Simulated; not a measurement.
**How the vibrations of BN change with volume**

Theory: DFT LDA, scalar-relativistic, plane waves, PAW. Cutoff 420 eV, 12×12×12 k-points (Γ-centred), fixed occupations. No spin polarisation. Phonons by linear response, acoustic sum rule imposed.

Equilibrium structure at this level:
```
B N
1.0
     1.24430    0.71840    3.22410
    -1.24430    0.71840    3.22410
     0.00000   -1.43679    3.22410
B N
1 1
Direct
  0.99974 0.99974 0.99974
  0.33269 0.33269 0.33269
```

The crystal is built of layers and no dispersion correction was added, so the binding between them is poorly described, and with it their spacing and whatever depends on it.

Cells at 0.98 and 1.02 times the equilibrium volume were relaxed in shape and atoms as far as symmetry leaves them free; γ = −d ln ν / d ln V, modes matched by rank.

(1) Give the optical frequencies at Γ without the LO field (cm⁻¹) at the three volumes and the mode Grüneisen parameters.

(2) What pressures hold the two strained cells, and what bulk modulus follows?

(3) How does the gap respond?

(4) And the dielectric constants (a third of the trace)?

Answers

(1)
```tsv
0.98 V	V	1.02 V	γ	degeneracy
753	758	762	-0.31	1
1390	1387	1384	0.09	2
```

(2) 0.63 GPa at 0.98 V and -0.49 GPa at 1.02 V, so B = −dP/d ln V ≈ 28 GPa.

(3) It is 3.97, 4.04 and 4.09 eV at 0.98, 1 and 1.02 V: dE_g/d ln V = 2.8 eV.

(4) ε∞: 4.32, 4.24, 4.17; ε0: 5.7, 5.6, 5.5, in order of rising volume.

This form isn't the usual stable structure of the compound.

Wall time of the runs, where recorded: LDA fixed-volume relaxation (2 runs, 2 atoms), 11 to 15 s each on one thread of Intel Xeon 6975P-C (Granite Rapids); LDA phonon run (3 runs), 22 to 23 s each on one thread of Intel Xeon 6975P-C (Granite Rapids); LDA cell relaxation (2 atoms), 37 s on one thread of AMD EPYC (Zen 3). Each time covers all that its run computed. The hosts were shared with other jobs. The program was a development build.
